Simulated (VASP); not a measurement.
Runs of VASP 6.6.1 on YSi2. Symmetry: P6/mmm, No. 191, hexagonal system. Conventional cell: a = 4.075 Å, b = 4.075 Å, c = 3.990 Å, α = 90.00°, β = 90.00°, γ = 120.00°. Y (site symmetry 6/mmm) is surrounded by 12 Si at 3.08 Å. Around Si (site symmetry -6m2) lie 3 Si at 2.35 Å. The cell comes from a database or a generator and needn't be the stable form of this composition.

```tsv
level	potentials or basis	k mesh	cutoff (eV)	mesh quality	gap on the mesh (eV)	pressure (GPa)	relaxed volume (Å³/atom)
LDA	VASP PAW LDA potentials, release 64 (Y_sv, Si)	12 × 12 × 10	600	not flagged	none	0.0	(a)
RPBE	VASP PAW PBE potentials, release 64 (Y_sv, Si)	12 × 12 × 10	600	not flagged	none	0.0	(b)
PBEsol	VASP PAW PBE potentials, release 64 (Y_sv, Si)	12 × 12 × 10	580	not flagged	none	0.0	18.58
PBEsol	VASP PAW PBE potentials, release 64 (Y_sv, Si)	12 × 12 × 10	300	not flagged	none	0.0	18.55
PBEsol	VASP PAW PBE potentials, release 64 (Y_sv, Si)	6 × 6 × 4	600	coarse	none	0.0	18.61
```

Alike in all rows: task relaxation of cell and atoms; no spin polarisation; cell relaxed; smearing gaussian 0.1 eV.

**Question.** Fill in the values left out.

**Answer.** (a) 18.14; (b) 19.62.

Caveats: some runs use coarse meshes; the PAW data sets were made with another functional, which shifts forces and pressure a little (some runs); the cutoff is under 1.25 times the usual one of these potentials, so pressure, stress and relaxed cells hold a basis-set (Pulay) error (some runs).

A k mesh can miss the band edges, and the runs leave out spin-orbit coupling on Y.

A gap of «none» marks a metal or a gap under the smearing width.

Runs at the PBE level aren't shown here.

Wall times with 3 atoms in the input: PBEsol cell relaxation (3 runs), 38 s to 1.7 min each; LDA cell relaxation, 2.3 min; RPBE cell relaxation, 3.1 min. They ran on one MPI rank of Intel Xeon 6975P-C (Granite Rapids). Launch command: `mpirun -np 1 vasp_std > vasp.out`. Each time covers all that its run computed. The hosts were shared with other jobs, which can slow a run.
